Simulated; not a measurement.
**Tl: competing structures**

The calculation used DFT PBEsol, scalar-relativistic, plane waves, PAW. All cells share a 420 eV cutoff and Γ-centred k meshes spaced at most 0.3 Å⁻¹ (0.19 for metals, 2π included).

All energies are static (0 K, no zero-point motion). The comparison covers the computed candidates alone. The k mesh leaves about 4 meV/atom of noise in metals. Spin–orbit coupling is left out. No run is spin-polarised.

```csv
#,started from,space group,atoms,V (Å³/atom),ΔE (meV/atom),gap on mesh (eV)
1,database cell,P6_3/mmc (No. 194),2,28.6,0,0.00
2,database cell,Im-3m (No. 229),1,28.5,5,0.00
3,database cell,R-3m (No. 166),3,28.5,9,0.00
4,database cell,P6_3/mmc (No. 194),4,28.4,13,0.00
5,database cell,Fm-3m (No. 225),1,28.3,13,0.00
6,omega type,P6/mmm (No. 191),3,28.9,19,0.00
7,beta-tungsten (A15) type,Pm-3n (No. 223),8,29.0,47,0.00
8,"black phosphorus type, changed",Fmmm (No. 69),2,29.4,49,0.00
9,simple hexagonal type,P6/mmm (No. 191),1,29.8,89,0.00
10,beta-tin type,I4_1/amd (No. 141),2,30.2,101,0.00
11,"alpha-boron type, changed",R-3m (No. 166),12,32.4,143,0.00
12,simple cubic type,Pm-3m (No. 221),1,31.1,147,0.00
13,alpha-gallium type,Cmce (No. 64),4,32.9,179,0.00
14,diamond type,Fd-3m (No. 227),2,40.6,445,0.00
```

The first two are tied within the noise. The first: Space group P6_3/mmc (No. 194), hexagonal, a = 3.463 Å, c = 5.507 Å. Around Tl lie 12 Tl at 3.40–3.46 Å.

```
Tl
1.0
     3.46344    0.00000    0.00000
    -1.73172    2.99942    0.00000
     0.00000    0.00000    5.50746
Tl
2
Cartesian
  0.0000 1.9996 1.3769
  1.7317 0.9998 4.1306
```

The second: Space group Im-3m (No. 229), cubic, a = 3.851 Å. Tl is coordinated by 8 Tl at 3.33 Å and 6 Tl at 3.85 Å.

Cost: 24 of the runs behind this (PBEsol cell relaxation) took 2.5 s to 3.8 min of wall time each (median 48 s), on 1 to 4 threads of various AMD EPYC and Arm Neoverse processors (where recorded). Some hosts were shared, so the times are rough. The program was a development build.
